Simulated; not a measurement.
How far is PAW off for ThGe2Pd2?

```
CELL_PARAMETERS angstrom
-2.14750 2.14750 5.05200
2.14750 -2.14750 5.05200
2.14750 2.14750 -5.05200
ATOMIC_POSITIONS crystal
Th 0.00000 0.00000 0.00000
Ge 0.37500 0.37500 0.00000
Ge 0.62500 0.62500 0.00000
Pd 0.75000 0.25000 0.50000
Pd 0.25000 0.75000 0.50000
```

Atoms are numbered in the order listed.

Conventional cell: a = 4.295 Å, b = 4.295 Å, c = 10.104 Å, α = 90.00°, β = 90.00°, γ = 90.00°. Th (atom 1) has 8 Ge at 3.29 Å and 8 Pd at 3.32 Å as nearest neighbours. Around Ge (atom 2) lie 4 Pd at 2.49 Å and 1 Ge at 2.53 Å. Pd (atom 4) has 4 Ge at 2.49 Å as nearest neighbours.

The cell comes from COD entry 1539345, which wasn't checked; take it as a given geometry. Its inner coordinates are ideal values, not refined ones.

Spin polarisation is left out, and whether a magnetic state lies lower isn't shown here.

Spin–orbit coupling is left out, though it moves levels of the heavy atoms by tenths of an eV or more.

Methods: DFT, PBE, PAW with the program's default frozen-core files, scalar-relativistic; DFT, PBE, all-electron LAPW, scalar-relativistic.

For PAW: a Γ-centred 8×8×10 k mesh, Fermi–Dirac smearing of 0.03 eV, cutoff 420 eV, no spin polarisation; this mesh doesn't keep the crystal's whole symmetry, which leaves small spurious terms. LAPW targets a basis error of 0.5 meV/atom. The runs share mesh, smearing and spin set-up. Plane-wave (PAW) pressures include the program's estimate of the Pulay term.

Stress and pressure are positive in compression.

Levels count from the Fermi level.

PAW results:

| quantity | PAW |
| --- | --- |
| pressure (GPa) | 5.11 |
| stress xx (GPa) | 5.69 |
| stress zz (GPa) | 3.96 |
| stress xy (GPa) | 0.08 |
| force on Ge2, z (eV/Å) | 0.772 |
| highest filled level at N (eV) | -0.727 |
| lowest empty level at N (eV) | 0.602 |
| highest filled level at M (eV) | -1.109 |
| lowest empty level at M (eV) | 0.231 |
| highest filled level at P (eV) | -0.773 |
| lowest empty level at P (eV) | 1.319 |

**Question.** What does full-potential LAPW give for the same quantities?

**Answer.** 
| quantity | LAPW |
| --- | --- |
| pressure (GPa) | 5.16 |
| stress xx (GPa) | 5.75 |
| stress zz (GPa) | 4.00 |
| stress xy (GPa) | 0.08 |
| force on Ge2, z (eV/Å) | 0.774 |
| highest filled level at N (eV) | -0.728 |
| lowest empty level at N (eV) | 0.606 |
| highest filled level at M (eV) | -1.109 |
| lowest empty level at M (eV) | 0.229 |
| highest filled level at P (eV) | -0.773 |
| lowest empty level at P (eV) | 1.324 |

Time and hardware: of two timed runs behind this (inputs of 5 atoms), the shorter took 51 s of wall time and the longer 5.6 min, on 2 threads (processor not recorded). The program was a development build.
